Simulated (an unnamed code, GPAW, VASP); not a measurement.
One calculation of SiC, 3 ways

```
Si C
1.0
     0.00000    2.17900    2.17900
     2.17900    0.00000    2.17900
     2.17900    2.17900    0.00000
Si C
1 1
Direct
  0.00000 0.00000 0.00000
  0.75000 0.75000 0.75000
```

Alike in all runs: task single point; functional PBE; k mesh 10 × 10 × 10; occupations gaussian, width 0.018 eV; no spin polarisation; no spin-orbit coupling. Pressure is positive in compression and, in plane waves, holds the error of the finite cutoff.

```tsv
program and potentials	plane-wave cutoff (eV)	notes	band gap (eV)	pressure (GPa)
VASP, PBE PAW files C, Si, 520 eV	520	-	1.36	3.21
GPAW, GPAW PAW data sets (gpaw-data 1.2.1)	800	-	1.35	4.51
unnamed code, all-electron LAPW, scalar-relativistic	-	-	1.36	3.28
```

The band gap spans 1.35 (GPAW, GPAW PAW data sets (gpaw-data 1.2.1)) to 1.36 eV (unnamed code, all-electron LAPW, scalar-relativistic), with all-electron results at 1.36. The pressure spans 3.21 (VASP, PBE PAW files C, Si, 520 eV) to 4.51 GPa (GPAW, GPAW PAW data sets (gpaw-data 1.2.1)), with all-electron results at 3.28. The gap is indirect and read on the mesh alone.

Differences between rows come from potentials, basis sets and numerical settings, since the functional is the same but for its coding. Runs on potential files found faulty are left out.

How long it took:

|  | VASP | GPAW | unnamed code |
| --- | --- | --- | --- |
| wall time | - | - | 15 s |
| run on | 1 core | 1 thread | 1 thread |
| processor | Intel Xeon Platinum 8488C (Sapphire Rapids) | Intel Xeon Platinum 8488C (Sapphire Rapids) | Intel Xeon at 2.5 GHz (Skylake/Cascade Lake) |
| launch command | `mpirun -np 1 vasp_std > vasp.out` | `OMP_NUM_THREADS=1 python run.py` | `dft run input.yaml --threads 1 --pin off --max-ram 3072MiB --backend cpu --events-out ev --progress --plain --runs-dir out` |

Each time is that of a single run on a shared host, so it is rough. A run may also have computed things that aren't shown. The unnamed code was a development build.
